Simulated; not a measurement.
Ga2O3:

```
Ga O
1.0
     2.58793    1.46547    4.36517
    -2.35919    1.54186    4.21337
     0.18053   -3.38036    4.40910
Ga O
4 6
Direct
  0.32497 0.37031 0.35198
  0.14725 0.14440 0.13974
  0.64084 0.65814 0.63337
  0.84656 0.85934 0.85638
  0.55723 0.95958 0.24782
  0.24925 0.55421 0.94763
  0.95847 0.24755 0.54997
  0.44957 0.04090 0.75391
  0.74629 0.43623 0.08054
  0.07956 0.72935 0.43867
```

Base run:

| Quantity | Value |
| --- | --- |
| Program | unnamed code |
| Functional | PBE |
| Potentials or basis | built-in PAW |
| Cutoff | 800 eV |
| Density cutoff | 3200 eV |
| k mesh | 7 × 7 × 6 |
| Occupations | fermi-dirac, width 0.05 eV |
| Spin | no spin polarisation |

Its results: band gap on the k mesh 1.45 eV, indirect (least direct gap 1.50 eV); pressure -0.6 GPa; largest force 4.964 eV/Å.

Problem. The run is repeated on the same cell with these changes: functional from PBE to BLYP; cutoff from 800 eV to 420 eV (not typed: the program's choice for these potentials). What comes out?

Solution. Band gap on the k mesh 1.51 eV, indirect (least direct gap 1.55 eV); pressure 4.7 GPa; largest force 4.973 eV/Å.

BLYP binds less tightly than PBE, so the same cell stands under more pressure.

Caveats: forces of over 1 eV/Å show positions far from the minimum, so gaps and moduli don't describe the material at rest; odd divisions of the mesh miss points on the zone boundary, where band edges often lie, so the gap on the mesh can be too wide (some runs); the PAW data sets come from PBE, with cores solved anew for the run's functional, which leaves a small shift of forces and pressure (some runs).

Wall-clock times with 10 atoms in the input: BLYP band structure, 56 s; PBE single point, 83 s. They ran on 4 threads of Arm Neoverse V1. Launch command: `dft run input.yaml --threads 4 --pin off --max-ram 11264MiB --backend cpu --events-out ev --progress --plain --runs-dir out`. This isn't a like-for-like benchmark. The hosts were shared, and the program was a development build.
